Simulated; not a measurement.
Settings compared: CeCuSn

Input:

```yaml
crystal:
  lattice:
    - [2.291263, 3.96858, 0.0]
    - [-2.291263, 3.96858, 0.0]
    - [0.0, 0.0, 7.864187]
  atoms:
    - { symbol: Cu, position: [0.3333, 0.3334, 0.25] }
    - { symbol: Cu, position: [0.6666, 0.6667, 0.75] }
    - { symbol: Ce, position: [0.0, 0.0, 0.0] }
    - { symbol: Ce, position: [0.0, 0.0, 0.5] }
    - { symbol: Sn, position: [0.3333, 0.3334, 0.75] }
    - { symbol: Sn, position: [0.6666, 0.6667, 0.25] }
  symmetry: { tolerance: 0.0003 }
kpoints:
  mp_grid: { grid: [5, 5, 3], shift: [0, 0, 0] }
magnetization:
  spin_polarized: false
scf:
  occupations: { method: fermi_dirac }
hamiltonian:
  pseudopotentials: { kind: paw }
  xc: pbe
basis:
  ecutwfc: 420
output:
  forces: true
  stress: true
  eigenvalues: true
  write_density: true
  write_potential: true
  elf: true
  volumetric_format: npy
relax:
  max_steps: 40
  cell: {}
```

Launch command:

```bash
dft run input.yaml --threads 1 --pin off --max-ram 2560MiB --backend cpu --events-out ev --progress --plain --runs-dir out
```

Origin of the cell: a database entry, scaled a little.

The smearing width isn't typed, so it takes its default of 0.1 eV.

Output of this run (shortened):

```
SCF iter   1: F=—  HF=-38452.908010 eV  Δρ=2.41e-3  dr2=7.91e-3
SCF iter   2: F=—  HF=-38452.908736 eV  Δρ=1.31e-3  dr2=2.47e-3
SCF iter   3: F=—  HF=-38452.909800 eV  Δρ=1.23e-3  dr2=1.59e-3
SCF iter   4: F=—  HF=-38452.909480 eV  Δρ=1.76e-4  dr2=5.48e-5
SCF iter   5: F=—  HF=-38452.909475 eV  Δρ=1.26e-4  dr2=1.52e-5
SCF iter   6: F=—  HF=-38452.909474 eV  Δρ=3.98e-5  dr2=3.52e-6
SCF iter   7: F=—  HF=-38452.909474 eV  Δρ=1.69e-5  dr2=5.65e-7
SCF iter   8: F=—  HF=-38452.909474 eV  Δρ=8.33e-6  dr2=1.46e-7
SCF iter   9: F=-38452.909474 eV  HF=-38452.909474 eV  Δρ=1.41e-6  dr2=5.49e-9
relax step   1: F+E_penalty+E_count = -38452.909474 eV  Δ(F+E_penalty+E_count) = +0.000e0 eV  max|allowed force component| = 0.0 eV/Å  Δτ_max = 0.0000 Å  P = -0.661 GPa  Ω = 143.019 Å³  (9 SC […]
relax step   2: F+E_penalty+E_count = -38452.912058 eV  Δ(F+E_penalty+E_count) = -2.584e-3 eV  max|allowed force component| = 6.322e-17 eV/Å  Δτ_max = 0.0000 Å  P = +0.351 GPa  Ω = 140.915 Å³ […]
relax step   3: F+E_penalty+E_count = -38452.912659 eV  Δ(F+E_penalty+E_count) = -6.007e-4 eV  max|allowed force component| = 3.701e-17 eV/Å  Δτ_max = 0.0000 Å  P = -0.006 GPa  Ω = 141.643 Å³ […]
relax step   4: F+E_penalty+E_count = -38452.912301 eV  Δ(F+E_penalty+E_count) = +3.575e-4 eV  max|allowed force component| = 5.243e-17 eV/Å  Δτ_max = 0.0000 Å  P = -0.004 GPa  Ω = 141.643 Å³  stress off target by 5.63e-3 GPa […]
SCF 4 converged in 8 iterations: F = -38452.912301 eV  dr2 = 2.75e-12
basis re-selected at this cell: Δ(F+E_penalty+E_count) = +3.575e-4 eV, ΔP = +0.002 GPa vs the last step (what re-selecting the basis moved, of the pressure what is left beyond the Pulay corre […]
SCF converged after 8 iterations
Free energy (F): -38452.912301 eV
Harris-Foulkes:  -38452.912301 eV  (|F-HF|=7.28e-12)
Internal energy: -38452.388278 eV  (E = F + TS)
E sigma→0 (E₀):  -38452.650289 eV
Entropy (-TS):   -0.524024 eV (-87.337 meV/atom)
Fermi energy:    12.804450 eV
--- Per-component energies (eV) ---
  E_band       = -1016.713856
  E_kinetic    = 1716.322651
  E_local      = -13335.984029  (includes V_loc(G=0)·N_el)
  E_nonlocal   = 633.334470
  E_hartree    = 6220.268258
  E_xc         = -1389.187437
  E_vxc        = -917.261317  (∫ρ·V_xc dr)
  E_paw        = -22561.678493  (= ΣΔE_a)
  E_vpaw       = -1553.662659  (= ΣTr[D̂ρ^β])
  E_aug_tail   = 0.000603  (compensation charges beyond the density's cutoff)
  E_ewald      = -9735.464299
  E_smearing   = -0.524024  (= −TS)
  Σ components = -38452.912301   (vs F -38452.912301, Δ=0.00e0)
--- Forces (eV/Å), atoms counted from 1 ---
  atom   1  Cu     0.000000    -0.000000     0.000000
  atom   2  Cu    -0.000000     0.000000     0.000000
  atom   3  Ce     0.000000     0.000000     0.000000
  atom   4  Ce     0.000000     0.000000     0.000000
  atom   5  Sn     0.000000    -0.000000     0.000000
  atom   6  Sn     0.000000     0.000000     0.000000
  max |Σ_I F_I| component: 3.70e-17 eV/Å
--- Stress (GPa, compression-positive) ---
       -0.005626      -0.000000      -0.000000
       -0.000000      -0.005626       0.000000
       -0.000000       0.000000      -0.000622
  P = ⅓ Tr σ = -0.0040 GPa (-0.040 kbar)
--- Relaxed structure (3 steps of the walk, 3 accepted, 1 SCFs on fresh bases) ---
  F+E_penalty+E_count = -38452.912301 eV   max|allowed force component| = 5.243e-17 eV/Å   (the final SCF, on the basis selected at the relaxed cell)
  cell:  # Å, volume = 141.6427 Å³
    - [2.284117, 3.956207, 0.0]
    - [-2.284117, 3.956207, 0.0]
    - [0.0, 0.0, 7.837308]
  atoms:
    - { symbol: Cu, position: [0.333333, 0.333333, 0.250000] }
    - { symbol: Cu, position: [0.666667, 0.666667, 0.75] }
    - { symbol: Ce, position: [-3.392e-17, -2.261e-17, 0.0] }
    - { symbol: Ce, position: [-3.392e-17, -2.261e-17, 0.500000] }
    - { symbol: Sn, position: [0.333333, 0.333333, 0.75] }
    - { symbol: Sn, position: [0.666667, 0.666667, 0.250000] }
```

The same input was run again with these changes:

1. `accuracy` default → medium
2. `basis.ecutwfc` 420 → "22.0 Ry"
3. `basis.xc_grid` default → 3
4. `scf.conv_thr` default → 0.3; `scf.max_iter` default → 75

| run | end | SCF iterations | volume (Å³/atom) | max force component (eV/Å) | moment (μB) | ΔE(σ→0) (meV/atom) |
| --- | --- | --- | --- | --- | --- | --- |
| base | converged | 30 | 23.61 | 0.000 | – | 0 |
| 1 | converged | 30 | 23.61 | 0.000 | – | 0.00 |
| 2 | converged | 92 | 23.66 | 0.000 | – | 117.20 |
| 3 | converged | 30 | 23.61 | 0.000 | – | 0.00 |
| 4 | input refused | 0 | – | – | – | – |

Energies are compared only where functional, datasets, charge and starting cell are the same.

Not properties of the system: run 2 (too coarse or loose: `basis.ecutwfc` = "22.0 Ry").

Caveats of the base run: f shells without a U or exact exchange are poorly placed; no spin polarisation, so a magnetic state may lie lower; no spin-orbit coupling, though heavy elements are present; the k mesh is coarse if the cell is a metal; the relaxation held the start's symmetry, so the end may be a saddle point.

Run 2: the cutoff lies below the datasets' advice.

The base run took 21 s on 1 thread of Intel(R) Xeon(R) Platinum 8488C (Sapphire Rapids), with other jobs on the host, peak memory 0.51 GiB, from the program's own first density.
